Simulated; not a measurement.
This was printed by a script on the Python package of the program (0.2.0), for a comparison of functionals at one structure of MoPt, space group P-6m2. What did the script look like? Level of theory (first run): revPBE, PAW, cutoff 381 eV, 7×7×4 k-points, Methfessel-Paxton smearing of 0.1 eV. The script varies functional: revpbe, blyp, r2scan.

```
Mo Pt
1.0
     2.82147    0.00000    0.00000
    -1.41074    2.44347    0.00000
     0.00000    0.00000    4.52709
Mo Pt
1 1
Direct
  0.66667 0.33333 0.00000
  0.33333 0.66667 0.50000
```

`python xc_mopt.py` gives:
```text
DeckWarning: basis.ecutwfc = 380.959407443832 eV is below the records' recommended 420 eV, and the density's cutoff is lower with it unless basis.ecutrho_ratio is high enough to keep the records' density cutoff: compare with a run at a higher cutoff
DeckWarning: basis.ecutrho_ratio = 4 (ecutrho = 1523.837629775328 eV) is below the records' recommended 1680 eV
DeckWarning: output.stress: scf.convergence.dr2_threshold = 1e-7 eV (the SCF's general default) is looser than the 2e-10 eV advised for a printed stress (1e-10 eV for each atom of the cell: 2). What an SCF threshold leaves in a stress goes as its square root, [...]
DeckWarning: basis.ecutwfc = 380.959407443832 eV is below the records' recommended 500 eV, and the density's cutoff is lower with it unless basis.ecutrho_ratio is high enough to keep the records' density cutoff: compare with a run at a higher cutoff
DeckWarning: basis.ecutrho_ratio = 4 (ecutrho = 1523.837629775328 eV) is below the records' recommended 2000 eV
| functional   |   F/atom (eV) |   iterations |   P (GPa) |   gap by band count (eV) |   k-points |
|--------------|---------------|--------------|-----------|--------------------------|------------|
| revpbe       |    -8747.0735 |            5 |    0.9024 |                  -1.7080 |         24 |
| blyp         |    -8759.1950 |            6 |   10.5995 |                  -1.6973 |         24 |
| r2scan       |    -8752.3355 |            7 |   -6.4687 |                  -1.7577 |         24 |
```
(Warnings from the package without file and line, shortened.)

The script that was run (others could print the same):

Script `xc_mopt.py`:
```python
'''Functional comparison for MoPt (totals differ with the potentials too).'''

import dft as az
from tabulate import tabulate

lattice = az.Lattice.of(
    [2.821475, 0.0, 0.0],
    [-1.410737, 2.443469, 0.0],
    [0.0, 0.0, 4.527088],
)
sites = [
    ('Mo', [2 / 3, 1 / 3, 0.0]),
    ('Pt', [1 / 3, 2 / 3, 0.5]),
]
mopt = az.Crystal(lattice=lattice)
for symbol, position in sites:
    mopt = mopt.atom(symbol, position)

setup = (
    mopt.calculation()
    .basis(14 * az.Ha, density_ratio=4)
    .scf(tolerance=1e-07)
    .occupations('methfessel_paxton', width=0.1)
    .kpoints(density=2.7)
    .stress()
    .band_table()
)

rows = []
for value in ['revpbe', 'blyp', 'r2scan']:
    summary = setup.functional(value).run(threads=1, backend='cpu').report
    rows.append((value, summary['free_energy_ev'] / len(summary['lattice']['sites']), summary['n_iterations'], sum(summary['stress_gpa'][i][i] for i in range(3)) / 3, summary['gap_by_band_count_ev'], summary['n_kpoints']))

print(tabulate(rows, headers=['functional', 'F/atom (eV)', 'iterations', 'P (GPa)', 'gap by band count (eV)', 'k-points'], floatfmt='.4f', tablefmt='github'))
```

Reading the output:
- The cutoff lies under the one recommended for these potentials.
- Under the recommended cutoff a pressure can be off by several GPa, even in sign.
- BLYP can be off by several per cent in the lattices of metals, and by several GPa in the pressure at a fixed cell.
- For a metal this k-point mesh is coarse: on a finer one energies can move by several to tens of meV an atom and pressures by half a GPa or more, differences at one mesh by less.
- A gap by band count of zero or less means overlapping bands, a metal.
- Pressure is positive in compression.
- This cell is a computed structure, which may not be the phase found in nature.
- Gaps and levels are Kohn-Sham values on a finite set of k-points, without spin-orbit coupling.
- Total energies of different functionals can't be compared; pressures, moments and gaps at this one structure can.
- Cost: about 5 core-seconds.

(Lines on the test bed's own set-up are left out of the output.)
